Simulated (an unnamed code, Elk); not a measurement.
**Deforming CdTe**

```
CELL_PARAMETERS angstrom
0.00000 3.28211 3.28211
3.28211 0.00000 3.28211
3.28211 3.28211 0.00000
ATOMIC_POSITIONS crystal
Cd 0.00000 0.00000 0.00000
Te 0.75000 0.75000 0.75000
```

Atoms are numbered in the order listed.

The conventional cell has a = 6.564 Å, b = 6.564 Å, c = 6.564 Å, α = 90.00°, β = 90.00°, γ = 90.00°. Around Cd (atom 1) lie 4 Te at 2.84 Å. Te (atom 2) is surrounded by 4 Cd at 2.84 Å.

The cell is the one relaxed in the Materials Project (mp-406), not relaxed further here; entries there can be hypothetical.

No spin–orbit coupling, which matters for the heavy atoms here.

The calculation used Elk 11.2.3 with local patches, DFT, PBE, all-electron APW+lo, Dirac cores, scalar-relativistic bands.

The runs use a Γ-centred 7×7×7 k mesh, Fermi–Dirac smearing of 0.0272 eV, R·Kmax = 8 on the mean sphere radius, lmax = 10, no spin polarisation; the unnamed code's LAPW agrees with Elk's plain run of this crystal within 0.15 eV in the gap (where the two part, Elk's levels and gaps are left out).

x, y and z are the Cartesian axes of the cell as listed; fractional coordinates follow a strain, and an engineering shear is twice the off-diagonal strain component.

Vzz stands for the principal value of largest size of the field-gradient tensor, whatever its axis.

Spin–orbit coupling is left out, which moves gradients at and beside heavy atoms by some per cent and at worst by a factor of two.

Q: With this change (x and y strained by -3 %, z held), what becomes of the field gradients and gap?

A: Vzz in 10²¹ V/m²: Cd1 0 → -0.84 (η = 0.00), Te2 0 → 1.82 (η = 0.00); gap on the k mesh 0.64 → 0.79 eV.

With equal xy, yz and zx engineering shear strains of -3 %: Vzz in 10²¹ V/m²: Cd1 0 → -2.86 (η = 0.00), Te2 0 → -1.99 (η = 0.00); gap on the k mesh 0.64 → 0.62 eV.

Q: With this change (equal xy, yz and zx engineering shear strains of -1 %), what becomes of the field gradients and gap?

A: Vzz in 10²¹ V/m²: Cd1 0 → -0.95 (η = 0.00), Te2 0 → -0.67 (η = 0.00); gap on the k mesh 0.64 → 0.62 eV.

With equal xy, yz and zx engineering shear strains of +2 %: Vzz in 10²¹ V/m²: Cd1 0 → 1.90 (η = 0.00), Te2 0 → 1.40 (η = 0.00); gap on the k mesh 0.64 → 0.62 eV.

Q: With this change (equal xy, yz and zx engineering shear strains of -2 %), what becomes of the field gradients and gap?

A: Vzz in 10²¹ V/m²: Cd1 0 → -1.91 (η = 0.00), Te2 0 → -1.34 (η = 0.00); gap on the k mesh 0.64 → 0.62 eV.

Q: With this change (equal xy, yz and zx engineering shear strains of +3 %), what becomes of the field gradients and gap?

A: Vzz in 10²¹ V/m²: Cd1 0 → 2.85 (η = 0.00), Te2 0 → 2.12 (η = 0.00); gap on the k mesh 0.64 → 0.61 eV.

Wall time of the runs with 2 atoms in the input: unnamed code, 16 s. They ran on one thread of Arm Neoverse N1 or Intel Xeon Platinum 8488C (Sapphire Rapids), where recorded. Some hosts were shared, so the times are rough. The unnamed code was a development build.
